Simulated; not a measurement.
The system is CeSb.

```
Ce Sb
1.0
     0.00000    3.19950    3.19950
     3.19950    0.00000    3.19950
     3.19950    3.19950    0.00000
Ce Sb
1 1
Direct
  0.00000 0.00000 0.00000
  0.50000 0.50000 0.50000
```

A run of the program on this cell left the log below. Logs are shortened: lines on timing, memory, paths and dates and some standing lists are left out, and cuts for length are marked.

```text
Warning: RAYON_NUM_THREADS=2 ignored (pool sized by the plan → 2); use --threads N
band count auto-derived: 24 (N_el = 27.0; filled up to band 14; 18 by the electrons, moments and atoms)
Engine: dft, aarch64-unknown-linux-gnu
Pseudopotentials: kind: paw
Pseudopotential: Ce, paw, valence charge 12, recommended cutoff 420 eV (normal), Ce.paw
Pseudopotential: Sb, paw, valence charge 15, recommended cutoff 420 eV (normal), Sb.paw
Functional definition: RPBE
  parameter kappa = 0.804
  parameter beta = 0.06672455060314922
  exchange = rpbe_x(kappa = kappa, mu = beta*pi^2/3)
  correlation = pbe_c(beta = beta)
Crystal: 2 atoms, lattice volume = 65.505 Å³
Basis set: ecut = 420 eV, 1243 PW (Γ), exchange–correlation on 64×64×64 points (8 copies of the dense FFT grid, shifted against one another)
Bands: 24, of which v1, the nominal top of the filled ones, is band 14 counted from 1 (13 counted from 0)
Symmetry: 48 space group operations
Space group: Fm-3m (ITA 225), of the structure as read, at distance tolerance 4.0e-5 Å
Magnetic group: BNS 225.116 (UNI 1618), of the structure as read, at distance tolerance 4.0e-5 Å
k-points: 20 of 343
Non-local potential: Ce, projectors of the file, l = 0: 3, l = 1: 2, l = 2: 2, l = 3: 3
Non-local potential: Sb, projectors of the file, l = 0: 2, l = 1: 2, l = 2: 2, l = 3: 2
PAW form: soft (Blöchl's): semilocal exchange-correlation on the pseudo side does not see the compensation charge
PAW frozen core: Ce, regenerated for the run's functional, and the local potential with it (the file was generated under x = pbe(κ = 0.804, μ = 0.2195149727645171), c = pbe(β = 0.06672455060314922))
PAW frozen core: Sb, regenerated for the run's functional, and the local potential with it (the file was generated under x = pbe(κ = 0.804, μ = 0.2195149727645171), c = pbe(β = 0.06672455060314922))
PAW one-centre angular grid: Ce, 590 points (default); XC on 64 Gauss nodes
PAW one-centre angular grid: Sb, 590 points (default); XC on 64 Gauss nodes
Initial density: superposition of atomic densities (chi_scale 0.1, normalization cell, long waves kept (reshape's long-wave potential 0.00 eV rms))
Starting moments: Σ|m| = 1 μB on 1 of 2 sites
Initial wavefunctions: pseudopotential atomic-orbital guess
Functional: x = rpbe, c = pbe(β = 0.06672455060314922)
[... 85 lines left out ...]
Harris-Foulkes:  -13080.738095 eV  (|F-HF|=1.64e-11)
Internal energy: -13080.703879 eV  (E = F + TS)
E sigma→0 (E₀):  -13080.720987 eV
Entropy (-TS):   -0.034215 eV (-17.108 meV/atom)
Fermi energy:    10.257310 eV
--- Per-component energies (eV) ---
  E_band       = -207.025692
  E_kinetic    = 572.807921
  E_local      = -2158.770808  (includes V_loc(G=0)·N_el)
  E_nonlocal   = 325.954186
  E_hartree    = 928.205452
  E_xc         = -360.086663
  E_vxc        = -340.997190  (∫ρ·V_xc dr)
  E_paw        = -10075.808524  (= ΣΔE_a)
  E_vpaw       = -462.430754  (= ΣTr[D̂ρ^β])
  E_aug_tail   = -0.000001  (compensation charges beyond the density's cutoff)
  E_ewald      = -2312.923679
  E_core_change = -0.081763  (= ΣΔE_core)
  E_smearing   = -0.034215  (= −TS)
  E_closure    = 0.000000  (closes the sum)
  Σ components = -13080.738095   (vs F -13080.738095, Δ=0.00e0)
--- Forces (eV/Å), atoms counted from 1 ---
  atom   1  Ce     0.00000000    -0.00000000    -0.00000000
  atom   2  Sb    -0.00000000     0.00000000    -0.00000000
  max |Σ_I F_I| component: 3.63e-28 eV/Å
--- Stress (GPa, compression-positive) ---
       -0.025770      -0.000000      -0.000000
       -0.000000      -0.025770      -0.000000
       -0.000000      -0.000000      -0.025770
  P = ⅓ Tr σ = -0.0258 GPa (-0.258 kbar)
--- Band table (eV; the first three rows and the last of 40) ---
  k-point 0 ↑: bands = ["-24.6763", "-17.8291", "-17.8291", "-17.8025", "-17.8025", "-17.8025", "-7.3872", "-7.3872", "-7.3872", "0.9422", "9.6153", "9.6153", "9.6153", "10.0724", "10.8572", "10.8572", "10.8572", "11.1373", "11.1373", "11.1373", "11.7986", "11.7986", "11.8111", "11.8111"]
  k-point 1 ↑: bands = ["-24.6739", "-17.8294", "-17.8294", "-17.8023", "-17.8022", "-17.8022", "-7.4369", "-7.3878", "-7.3878", "1.1423", "8.9828", "9.3238", "9.3238", "10.0683", "10.6954", "10.7688", "10.7688", "10.8525", "10.8525", "10.8586", "11.5389", "11.5389", "11.9731", "13.3035"]
  k-point 2 ↑: bands = ["-24.6685", "-17.8303", "-17.8303", "-17.8021", "-17.8015", "-17.8015", "-7.5446", "-7.3892", "-7.3892", "1.6397", "7.6875", "8.7299", "8.7299", "10.0986", "10.5057", "10.5657", "10.5657", "10.7383", "10.7383", "10.8616", "12.1984", "12.1984", "12.3241", "15.1173"]
  k-point 19 ↓: bands = ["-24.2291", "-17.8361", "-17.8315", "-17.8078", "-17.8070", "-17.8056", "-7.1993", "-7.1987", "-7.1160", "1.8356", "7.9383", "8.4146", "8.6125", "10.8558", "10.9483", "11.0331", "11.0489", "11.0782", "11.1915", "11.7073", "12.4109", "13.1614", "13.9071", "14.1213"]
--- Relaxed structure (3 steps of the walk, 3 accepted, 1 SCFs on fresh bases) ---
  F+E_penalty+E_count = -13080.73809456 eV   max|allowed force component| = 1.888e-28 eV/Å   (the final SCF, on the basis selected at the relaxed cell)
  cell:  # Å, volume = 68.2635 Å³
    - [-1.3693812338406897e-33, 3.2437905110265786, 3.2437905110265786]
    - [3.2437905110265786, -1.726057276143381e-33, 3.2437905110265786]
    - [3.2437905110265786, 3.2437905110265786, -6.623983642764265e-34]
  atoms:
    - { symbol: Ce, position: [-1.203894323729096e-34, 1.4045433776841704e-34, 1.404543377684159e-34] }
    - { symbol: Sb, position: [0.5000000000000001, 0.5000000000000001, 0.5000000000000001] }
```

Question: Write the input and the command behind it.

Answer: Relaxation of cell and atoms with RPBE, collinear spin, ferromagnetic start. The files as run (others can give the same):

input.yaml
```yaml
crystal:
  lattice:
    - [0.0, 3.1995, 3.1995]
    - [3.1995, 0.0, 3.1995]
    - [3.1995, 3.1995, 0.0]
  atoms:
    - { symbol: Ce, position: [0.0, 0.0, 0.0], spin: 1.0 }
    - { symbol: Sb, position: [0.5, 0.5, 0.5] }
hamiltonian:
  xc: rpbe
  pseudopotentials: { kind: paw }
magnetization:
  spin_polarized: true
kpoints:
  mp_grid: { grid: [7, 7, 7] }
scf:
  occupations: { method: fermi_dirac, width: 0.05 }
output:
  forces: true
  stress: true
  write_density: true
  write_potential: true
  elf: true
  volumetric_format: npy
relax:
  f_tol: 0.01
  max_steps: 40
  cell: { stress_tol: 0.05 }
```

Potentials or basis: built-in PAW.
Launch:
```console
$ dft run input.yaml --threads 2 --pin off --max-ram 5632MiB --backend cpu --events-out ev --progress --plain --runs-dir out
```

Caveat: the magnetic or orbital state may not be the lowest; the plane-wave basis is chosen anew once the cell has moved, so the energies of steps on either side of that aren't comparable; without U or exact exchange the f levels are misplaced, which can close gaps and shift moments and volumes; the PAW data sets come from PBE, with cores solved anew for the run's functional, which leaves a small shift of forces and pressure.

Cost: the RPBE cell relaxation behind this (2 atoms in its input) needed 13 s of wall time on 2 threads of Arm Neoverse V2, with a peak memory of 0.46 GiB. The host was shared with other jobs. The program was a development build.
